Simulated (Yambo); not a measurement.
# AlAs (F-43m) in Yambo: further runs, part 3 of 3

Yambo 5.3.0.

## Step 5: Optical spectrum, LDA

optics7.in

```
optics
chi
Chimod= "HARTREE"
% BndsRnXd
 1 | 34 |
%
NGsBlkXd= 1 Ry
% LongDrXd
 0 | 0 | 1 |
%
% QpntsRXd
 1 | 1 |
%
% EnRngeXd
 0 | 10 | eV
%
% DmRngeXd
 0.1 | 0.1 | eV
%
ETStpsXd= 300
% XfnQP_E
 1.06 | 1.0 | 1.0 |
%
```

scf.in

```
&CONTROL
  calculation = 'scf'
  prefix = 'pwscf'
  outdir = './tmp'
  pseudo_dir = './pseudo'
/
&SYSTEM
  ibrav = 0
  nat = 2
  ntyp = 2
  ecutwfc = 80
  nbnd = 15
  occupations = 'smearing'
  smearing = 'fd'
  degauss = 0.00367493
  force_symmorphic = .true.
/
&ELECTRONS
  conv_thr = 4d-10
  electron_maxstep = 120
  mixing_beta = 0.5
/
ATOMIC_SPECIES
As    74.9216 As.upf
Al    26.9815 Al.upf
CELL_PARAMETERS angstrom
   0.0000000000    2.8304000000    2.8304000000
   2.8304000000    0.0000000000    2.8304000000
   2.8304000000    2.8304000000    0.0000000000
ATOMIC_POSITIONS crystal
As     0.7500000000    0.7500000000    0.7500000000
Al     0.0000000000    0.0000000000    0.0000000000
K_POINTS automatic
8 8 8 0 0 0
```

nscf.in

```
&CONTROL
  calculation = 'nscf'
  prefix = 'pwscf'
  outdir = './tmp'
  pseudo_dir = './pseudo'
/
&SYSTEM
  ibrav = 0
  nat = 2
  ntyp = 2
  ecutwfc = 80
  nbnd = 159
  occupations = 'fixed'
  force_symmorphic = .true.
/
&ELECTRONS
  conv_thr = 1d-08
  diago_full_acc = .true.
  diago_thr_init = 1d-06
/
ATOMIC_SPECIES
As    74.9216 As.upf
Al    26.9815 Al.upf
CELL_PARAMETERS angstrom
   0.0000000000    2.8304000000    2.8304000000
   2.8304000000    0.0000000000    2.8304000000
   2.8304000000    2.8304000000    0.0000000000
ATOMIC_POSITIONS crystal
As     0.7500000000    0.7500000000    0.7500000000
Al     0.0000000000    0.0000000000    0.0000000000
K_POINTS automatic
6 6 6 0 0 0
```

Potentials or basis: PseudoDojo 0.4.1 SR LDA standard.

Command:

```bash
OMP_NUM_THREADS=1 pw.x -in scf.in > scf.out
OMP_NUM_THREADS=1 pw.x -in nscf.in > nscf.out
cd tmp/pwscf.save; p2y; mv SAVE ../..; cd ../..
OMP_NUM_THREADS=1 yambo
OMP_NUM_THREADS=1 yambo -F optics7.in -J optics7 -C optics7_out
```

Yambo's report:

```text
[... sections 02.01 to 02.04 as in the set-up run ...]

  [02.05] Energies & Occupations
  ==============================

  [X] === General ===
  [X] Electronic Temperature                        :  0.000000  0.000000 [eV K]
  [X] Bosonic    Temperature                        :  0.000000  0.000000 [eV K]
  [X] Finite Temperature mode                       : no
  [X] El. density                                   :  0.39692E+24 [cm-3]
  [X] Fermi Level                                   :  6.247754 [eV]

  [X] === Gaps and Widths ===
  [X] Conduction Band Min                           :  1.353625 [eV]
  [X] Valence Band Max                              :  0.000000 [eV]
  [X] Filled Bands                                  :   9
  [X] Empty Bands                                   :   10  159
  [X] Direct Gap                                    :  1.838096 [eV]
  [X] Direct Gap localized at k                     :  1
  [X] Indirect Gap                                  :  1.353625 [eV]
  [X] Indirect Gap between kpts                     :   1  13
  [X] Last valence band width                       :  2.696782 [eV]
  [X] 1st conduction band width                     :  2.515533 [eV]

 [03] Transferred momenta grid and indexing
 ==========================================

 IBZ Q-points                                      :  16
 BZ  Q-points                                      :  216

 K/Q-points units:
 rlu = crystal or reduced units; cc = cartesian coordinates; iku = interal k-units

 Q [ 1]         [rlu]:  0.000000  0.000000  0.000000
 Q [ 2]         [rlu]: -0.79762E-17  0.59016E-17  0.16667
 Q [ 3]         [rlu]: -0.15952E-16  0.11803E-16  0.33333
 Q [ 4]         [rlu]: -0.16211E-16 -0.16211E-16 -0.50000
 Q [ 5]         [rlu]: -0.64815E-17  0.16667      0.16667
 Q [ 6]         [rlu]: -0.21854E-16  0.16667      0.33333
 Q [ 7]         [rlu]: -0.76962E-17  0.16667      0.50000
 Q [ 8]         [rlu]: -0.16211E-16  0.16667     -0.33333
 Q [ 9]         [rlu]: -0.11803E-16  0.16667     -0.16667
 Q [10]         [rlu]: -0.12963E-16  0.33333      0.33333
 Q [11]         [rlu]: -0.21854E-16  0.33333      0.50000
 Q [12]         [rlu]: -0.23606E-16  0.33333     -0.33333
 Q [13]         [rlu]:  0.19445E-16 -0.50000     -0.50000
 Q [14]         [rlu]:  0.166667  0.333333  0.500000
 Q [15]         [rlu]:  0.166667  0.333333 -0.333333
 Q [16]         [rlu]:  0.166667 -0.500000 -0.333333

 [WARNING] [Xd] User bands 1-34 break level degeneracy

 [04] External/Internal QP corrections
 =====================================

 [QP_apply] Action to be applied: USER defined scissor

  [04.01]  QP corrections report
  ==============================

  [X+QP] === General ===
  [X+QP] Electronic Temperature                     :  0.000000  0.000000 [eV K]
  [X+QP] Bosonic    Temperature                     :  0.000000  0.000000 [eV K]
  [X+QP] Finite Temperature mode                    : no
  [X+QP] El. density                                :  0.39692E+24 [cm-3]
  [X+QP] Fermi Level                                :  0.000000 [eV]

  [X+QP] === Gaps and Widths ===
  [X+QP] Conduction Band Min                        :  2.413625 [eV]
  [X+QP] Valence Band Max                           :  0.000000 [eV]
  [X+QP] Filled Bands                               :   9
  [X+QP] Empty Bands                                :   10  159
  [X+QP] Direct Gap                                 :  2.898096 [eV]
  [X+QP] Direct Gap localized at k                  :  1
  [X+QP] Indirect Gap                               :  2.413625 [eV]
  [X+QP] Indirect Gap between kpts                  :   1  13
  [X+QP] Last valence band width                    :  2.696782 [eV]
  [X+QP] 1st conduction band width                  :  2.515533 [eV]

  [coarse-grid] Minimum Bare Gap        [ev]:  1.353625
  [coarse-grid] Minimum Gap Correction  [ev]:  1.060000

  Eqp @ K [ 1]
   -34.567      -34.567      -34.567      -34.555      -34.555      -11.917     -0.10604E-10 -0.95866E-11
    0.00000   2.89810   5.32396   5.32396   5.32396   9.70153  10.14715  10.14715
   12.41965  12.41965  12.41965  15.71680  24.63169  24.63169  24.63169  26.67825
  Eqp @ K [ 2]
  -34.56655 -34.56642 -34.56642 -34.55453 -34.55453 -11.65080  -2.13212  -0.26232
   -0.26232   3.74355   5.75795   5.75795   6.15563   9.32248   9.32248  10.61967
   11.95747  14.47072  14.47072  17.80868  21.43929  21.43929  21.68404  25.90280
  Eqp @ K [ 3]
  -34.56636 -34.56592 -34.56592 -34.55444 -34.55444 -10.97936  -4.51794  -0.66132
   -0.66132   3.30031   5.89828   5.89828   8.41679  10.11663  10.11663  10.25691
   14.80484  16.41070  16.41070  18.12335  18.76683  18.76683  21.95574  26.08372
  Eqp @ K [ 4]
  -34.56633 -34.56572 -34.56572 -34.55440 -34.55440 -10.51393  -5.58761  -0.82225
   -0.82225   3.07240   5.71828   5.71828   8.66473  12.03776  12.58711  12.58711
   13.21580  13.21580  13.94369  20.62157  21.04720  22.61201  22.61201  23.32196
  Eqp @ K [ 5]
  -34.56684 -34.56615 -34.56615 -34.55470 -34.55432 -11.56099  -2.05131  -0.78275
   -0.78275   4.28980   4.84851   6.64516   6.64516   7.95030  10.63732  11.52608
   13.28193  13.28193  13.89375  18.97476  20.90886  20.90886  22.37508  22.80978
  Eqp @ K [ 6]
  -34.56679 -34.56577 -34.56569 -34.55474 -34.55420 -11.01326  -3.87540  -1.43824
   -1.22727   4.07043   5.47739   6.55929   7.24344   9.74876  11.24773  11.99567
   14.20745  15.39811  17.03280  17.26574  17.75568  21.22605  22.27196  22.81350
  Eqp @ K [ 7]
  -34.56640 -34.56566 -34.56547 -34.55459 -34.55424 -10.40871  -5.27965  -2.12663
   -1.26094   3.94062   5.76453   6.81394   8.11019  10.63654  12.45006  12.82660
   13.82674  13.91523  17.51421  19.23135  20.16144  21.12796  22.08689  22.75774
  Eqp @ K [ 8]
  -34.56623 -34.56579 -34.56569 -34.55444 -34.55440 -10.57376  -4.93303  -2.33187
   -0.87837   4.25178   5.85200   6.47766   8.40581   9.49954  11.00334  12.63451
   14.31637  16.14745  17.23710  17.46860  19.35903  21.54005  23.09350  23.18977
  Eqp @ K [ 9]
  -34.56647 -34.56618 -34.56600 -34.55461 -34.55438 -11.24165  -3.34308  -1.68819
   -0.33887   4.62559   5.73706   6.02042   6.88820   8.33414  10.55200  12.32353
   12.89926  14.73780  16.91657  17.47179  20.03888  21.51559  21.69496  22.38386
  Eqp @ K [10]
  -34.56721 -34.56520 -34.56520 -34.55498 -34.55390 -10.64478  -4.31809  -1.78992
   -1.78992   2.97688   3.98003   9.16773   9.16773   9.91843  12.09941  14.52515
   15.41246  15.41246  16.24087  17.21993  17.21993  18.05860  19.67881  24.52935
  Eqp @ K [11]
  -34.56704 -34.56505 -34.56496 -34.55495 -34.55386 -10.14495  -5.10105  -2.80152
   -1.91049   3.07348   4.71321   8.90288   9.31983  11.65734  12.68182  14.02749
   14.51933  15.76116  17.12498  17.94066  19.29045  19.59431  20.55142  21.54726
  Eqp @ K [12]
  -34.56646 -34.56547 -34.56520 -34.55469 -34.55415 -10.10882  -5.06415  -3.53883
   -1.53297   3.57667   7.31414   8.32448   8.57030   8.89068   9.97987  15.27145
   15.67961  17.08370  17.68922  18.51050  18.93430  19.81425  21.36853  23.09458
  Eqp @ K [13]
  -34.56738 -34.56473 -34.56473 -34.55511 -34.55367  -9.97480  -5.44024  -2.17105
   -2.17105   2.41362   3.27343  11.26021  11.26021  12.60279  13.70470  13.70470
   14.12726  14.29994  15.06670  19.88071  20.11543  20.11543  20.37723  21.12207
  Eqp @ K [14]
  -34.56664 -34.56558 -34.56522 -34.55474 -34.55411 -10.46143  -4.66059  -2.73083
   -1.65027   4.66435   5.52501   6.14862   8.91916  10.26799  11.69206  13.99587
   14.92471  15.16689  16.80678  17.58230  19.31416  20.76781  22.09855  22.81471
  Eqp @ K [15]
  -34.56626 -34.56583 -34.56499 -34.55467 -34.55414 -10.10842  -5.13353  -3.18792
   -2.03121   4.92916   5.56733   7.69436   8.40454   9.34976  12.47378  13.84401
   14.47281  17.45628  17.97481  18.66576  18.98606  20.16291  21.78007  22.46524
  Eqp @ K [16]
  -34.56678 -34.56537 -34.56471 -34.55489 -34.55393  -9.95140  -5.20036  -2.94619
   -2.69678   4.16131   5.10465   8.10336   8.81550  11.53009  13.37857  13.54005
   14.92447  17.36731  18.20502  18.28021  18.74666  19.08697  20.03281  22.72110

 [05] Dipoles
 ============

  [05.01] Setup: observables and procedures
  =========================================

  [WF-Oscillators/G space/Transverse up loader] Normalization (few states)  min/max  :  0.82085E-17   1.0000

  [WR./optics7//ndb.dipoles]------------------------------------------------------
   Brillouin Zone Q/K grids (IBZ/BZ)                :   16  216   16  216
   RL vectors                                       :   4645 [WF]
   Fragmentation                                    : yes
   Electronic Temperature                           :  0.000000 [K]
   Bosonic    Temperature                           :  0.000000 [K]
   DIP band range                                   :    1   34
   DIP band range limits                            :   9  10
   DIP e/h energy range                             : -1.000000 -1.000000 [eV]
   RL vectors in the sum                            :   4645
   [r,Vnl] included                                 : yes
   Bands ordered                                    : yes
   Direct v evaluation                              : no
   Approach used                                    : G-space v
   Dipoles computed                                 : R V P [G-space]
   Wavefunctions                                    : Slater exchange(X)+Perdew & Wang(C)

  [WARNING] [r,Vnl^pseudo] included in position and velocity dipoles.

  [WARNING] In case H contains other non local terms, these are neglected

 [06] Optics
 ===========

 [X-CG] R(p) Tot o/o(of R):    2553   48600     100
```

It took 2.2 min on 1 thread of Arm Neoverse V1, shared host; peak memory 0.36 GiB.

What came out:

```yaml
Band_gap_on_the_k_mesh_mean-field_level: 1.35 eV, indirect (least direct gap 1.84 eV)
Electronic_dielectric_constant_along_the_field: 9.19
Electronic_dielectric_constant_along_the_field_independent_particles: 9.80
```

Dielectric function (along the field direction of the input):
| energy (eV) | real part | imaginary part |
| --- | --- | --- |
| 0.27 | 9.22 | 0.16 |
| 0.50 | 9.28 | 0.17 |
| 0.74 | 9.39 | 0.18 |
| 1.00 | 9.58 | 0.19 |
| 1.24 | 9.80 | 0.21 |
| 1.51 | 10.13 | 0.24 |
| 1.74 | 10.53 | 0.28 |
| 2.01 | 11.14 | 0.35 |
| 2.24 | 11.89 | 0.47 |
| 2.51 | 13.28 | 0.83 |
| 2.74 | 15.67 | 2.57 |
| 3.01 | 10.30 | 3.89 |
| 3.24 | 13.82 | 1.65 |
| 3.51 | 18.49 | 2.53 |
| 3.75 | 26.60 | 8.12 |
| 3.98 | 10.13 | 36.07 |
| 4.25 | 3.08 | 6.22 |
| 4.48 | 12.81 | 4.99 |
| 4.75 | 21.74 | 11.33 |
| 4.98 | 24.57 | 34.95 |
| 5.25 | -13.36 | 41.19 |
| 5.48 | -18.25 | 13.10 |
| 5.75 | -9.05 | 7.95 |
| 5.99 | -4.95 | 7.15 |
| 6.25 | -2.59 | 4.75 |
| 6.49 | -0.21 | 7.05 |
| 6.76 | -3.72 | 5.54 |
| 6.99 | -3.51 | 6.74 |
| 7.22 | -2.40 | 5.36 |
| 7.49 | -1.74 | 7.28 |
| 7.73 | -2.32 | 5.81 |
| 7.99 | -2.97 | 6.58 |
| 8.23 | -5.07 | 7.41 |
| 8.49 | -4.22 | 3.59 |
| 8.73 | -3.99 | 4.68 |
| 9.00 | -5.33 | 3.06 |
| 9.23 | -3.66 | 1.65 |
| 9.50 | -2.99 | 1.75 |
| 9.73 | -3.18 | 1.41 |
| 10.00 | -2.27 | 1.20 |

Caveat: the scissor is the correction of the direct gap in an earlier G0W0 run on the same states; spectra need much finer meshes, so this one isn't converged; these spectra lack excitons. Expect the measured gap to be larger: semilocal functionals such as LDA lack the derivative discontinuity.

## Step 6: Summary

```tsv
task	random integration of the Coulomb term	direction of the field or of q to 0	broadening	states corrected	frequency dependence of W	gap on the mesh (eV)
G0W0 quasiparticle levels	yes	x + y + z	0.1 eV	Γ and the k points of the band edges	plasmon pole	-
Hartree-Fock levels	yes	-	-	all k points	-	-
optical spectrum	-	x + y	0.2 eV	-	-	1.35
optical spectrum	-	z	0.1 eV	-	-	1.35
```

Alike in all rows: level LDA; potentials or basis PseudoDojo 0.4.1 SR LDA standard; no spin polarisation; cell as given; k mesh 6 × 6 × 6; cutoff (eV) 1088; smearing fixed.

Caveats: the potentials hold a filled d shell without the s and p states of that shell, which can shift GW gaps by tenths of an eV, either way (some runs); spectra need much finer meshes, so this one isn't converged (some runs); this version prints the column dSc/dw multiplied by 27.2 (some runs); the terminator is approximate in this version, by hundredths of an eV (some runs); independent-particle spectra lack excitons (some runs); the scissor is the correction of the direct gap in an earlier G0W0 run on the same states (some runs); these spectra lack excitons (some runs).

Total energies depend on the potentials used, so only differences within one code and one set of settings carry meaning.
